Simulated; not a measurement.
# Response of LiHg to small distortions

```yaml
crystal:
  lattice:
    - [3.28700, 0.00000, 0.00000]
    - [0.00000, 3.28700, 0.00000]
    - [0.00000, 0.00000, 3.28700]
  atoms:
    - { symbol: Li, position: [0.00000, 0.00000, 0.00000] }
    - { symbol: Hg, position: [0.50000, 0.50000, 0.50000] }
```

Atoms are numbered in the order listed.

The cell is COD entry 9008816, as deposited and not checked against the literature; nothing was relaxed.

No spin–orbit coupling, which matters for the heavy atoms here.

Theory: DFT, PBEsol, all-electron LAPW, scalar-relativistic.

Sampling and basis: a Γ-centred 12×12×12 k mesh, Fermi–Dirac smearing of 0.05 eV, basis error target 0.25 meV/atom, no spin polarisation.

The unchanged cell is at -1.02 GPa.

In a metal, stresses and small energies carry noise from the k mesh.

x, y and z are the Cartesian axes of the cell as listed; fractional coordinates follow a strain, and an engineering shear is twice the off-diagonal strain component.

With equal xy, yz and zx engineering shear strains of -2 %: energy change +2 meV/atom; stress change (xx, yy, zz, yz, xz, xy) 0.07, 0.07, 0.07, 0.71, 0.71, 0.71 GPa, compression positive.

With this change (equal xy, yz and zx engineering shear strains of -1 %), what becomes of the energy and stress?

Energy change under 1 meV/atom; stress change (xx, yy, zz, yz, xz, xy) 0.02, 0.02, 0.02, 0.35, 0.35, 0.35 GPa, compression positive.

With this change (equal xy, yz and zx engineering shear strains of +1 %), what becomes of the energy and stress?

Energy change under 1 meV/atom; stress change (xx, yy, zz, yz, xz, xy) 0.02, 0.02, 0.02, -0.33, -0.33, -0.33 GPa, compression positive.

With this change (equal xy, yz and zx engineering shear strains of +2 %), what becomes of the energy and stress?

Energy change +2 meV/atom; stress change (xx, yy, zz, yz, xz, xy) 0.06, 0.06, 0.06, -0.64, -0.64, -0.64 GPa, compression positive.

Time and hardware: 5 timed runs behind this (inputs of 2 atoms) took 11 to 20 s of wall time each (median 18 s), on one thread of Intel Xeon 6975P-C (Granite Rapids). Launch command: `dft run input.yaml --threads 1 --pin off --max-ram 3072MiB --backend cpu --events-out ev --progress --plain --runs-dir out`. The hosts were shared with other jobs. The program was a development build.
